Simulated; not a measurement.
Mg3Si2H4O9 — ¹⁷O NMR of the central transition

Cell: a COD entry, ions relaxed with PBE at fixed cell.

```cif
data_Mg3Si2H4O9
_symmetry_space_group_name_H-M 'P31m'
_symmetry_Int_Tables_number 157
_cell_length_a 5.3250
_cell_length_b 5.3250
_cell_length_c 7.2590
_cell_angle_alpha 90.000
_cell_angle_beta 90.000
_cell_angle_gamma 120.000
loop_
_atom_site_label
_atom_site_type_symbol
_atom_site_symmetry_multiplicity
_atom_site_Wyckoff_symbol
_atom_site_fract_x
_atom_site_fract_y
_atom_site_fract_z
Mg Mg 3 c 0.3311 0.0000 0.4623
Si Si 2 b 0.3333 0.6667 0.0769
H6 H 3 c 0.6501 0.0000 0.7294
H9 H 1 a 0.0000 0.0000 0.1738
O10 O 2 b 0.3333 0.6667 0.2977
O12 O 3 c 0.5130 0.0000 0.9913
O15 O 3 c 0.6650 0.0000 0.5964
O18 O 1 a 0.0000 0.0000 0.3067
```

One atom of each set is listed.

All values are calculated (DFT, PBE, plane waves and PAW, scalar-relativistic, 420 eV cutoff, Γ-centred 5×5×4 k-points, Fermi–Dirac smearing 0.02 eV), not measured.

¹⁷O has I = 5/2 and Q = -25.58 mb (Pyykkö 2018); at 35.2 T its Larmor frequency is ν₀ = 203.3 MHz. Only the quadrupole interaction is simulated: positions count from each site's isotropic chemical shift, and J coupling is left out, as are shift anisotropy and dipolar coupling, which fast spinning averages.

Simulated pattern of one O site (fast magic-angle spinning, Gaussian broadening 0.1 kHz):

offset (kHz), height and a bar:
```
   -5.704          0 
   -5.536          1 
   -5.368          4 #
   -5.200          4 #
   -5.032          4 #
   -4.864          4 #
   -4.697          4 #
   -4.529          4 #
   -4.361          5 #
   -4.193          5 #
   -4.025          5 #
   -3.857          5 #
   -3.689          5 ##
   -3.521         20 ######
   -3.353         75 #######################
   -3.185         44 #############
   -3.017         36 ###########
   -2.849         32 ##########
   -2.681         30 #########
   -2.513         29 #########
   -2.345         29 #########
   -2.177         28 #########
   -2.009         29 #########
   -1.841         30 #########
   -1.673         31 #########
   -1.505         34 ##########
   -1.337         37 ###########
   -1.169         44 #############
   -1.001         58 #################
   -0.833        100 ##############################
   -0.665          9 ###
   -0.497          0
```

Q: Which |C_Q| and η does the pattern imply?

A: The pattern spans 4.70 kHz before broadening and its centre of gravity is at -2.19 kHz, which fixes P_Q; the places of the horns and steps fix η. That gives P_Q = 8.62 MHz, |C_Q| = 8.62 MHz and η = 0.00, the values that the calculation gives site O18 (1 H at 0.96 Å, 3 Mg at 2.09 Å). The other sites have |C_Q| = 3.25, 5.70, 7.79 MHz. The sign of C_Q can't be read from the pattern.

An axis of threefold or higher order runs through O18, so V_zz lies along it and η is zero.

The entry's hydrogen positions were far off; the other atoms hardly move on relaxation.

The relaxation (8 steps) took 78 s of wall time (78 s of CPU time) and 0.58 GiB at its peak, on 1 thread of Intel Xeon 6975P-C (Granite Rapids) (x86_64; 44 cores open to the job, memory cap 2.5 GiB, no GPU), a shared host with a load of 0.7 a core.
